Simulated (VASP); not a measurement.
The system is MgAl2C2.

```
CELL_PARAMETERS angstrom
3.37700 0.00000 0.00000
-1.68850 2.92457 0.00000
0.00000 0.00000 5.81700
ATOMIC_POSITIONS crystal
Al 0.66667 0.33333 0.62270
Al 0.33333 0.66667 0.37730
Mg 0.00000 0.00000 0.00000
C 0.66667 0.33333 0.26540
C 0.33333 0.66667 0.73460
```

Base run:

```yaml
Program: VASP 6.6.1
Functional: PBEsol
Potentials_or_basis: VASP PAW PBE potentials, release 64 (Al, Mg, C)
Cutoff: 520 eV
k_mesh: 7 × 7 × 4
Occupations: fermi-dirac, width 0.05 eV
Spin: no spin polarisation
```

Its results: band gap on the k mesh 1.58 eV, indirect (least direct gap 2.49 eV); pressure 0.6 GPa; largest force 3.058 eV/Å.

**Question.** After a change of settings the same cell gave: band gap on the k mesh 1.67 eV, indirect (least direct gap 2.57 eV); pressure 5.7 GPa; largest force 3.095 eV/Å. Which change was it?
A. functional from PBEsol to PW91
B. functional from PBEsol to r2SCAN; further incar settings from ALGO = Fast; EDIFF = 1e-07; NBANDS = 16 to ALGO = Normal; EDIFF = 1e-07; NBANDS = 16
C. functional from PBEsol to BLYP
D. functional from PBEsol to RPBE

**Answer.** D.

RPBE binds less tightly than PBEsol, so the same cell stands under more pressure.

Caveats: the PAW data sets were made with another functional, which shifts forces and pressure a little.

Runs at the PBE level aren't shown here.

Cost: 11 timed runs behind this (inputs of 5 atoms) needed 52 s to 4.4 min of wall time each (median 70 s), on one MPI rank of Intel Xeon Platinum 8488C (Sapphire Rapids). For example: RPBE band structure, 53 s; PW91 band structure, 70 s; BLYP band structure, 87 s; r2SCAN band structure, 4.4 min. The times give a sense of scale, and aren't a controlled comparison. The hosts were shared with other jobs, which can slow a run.
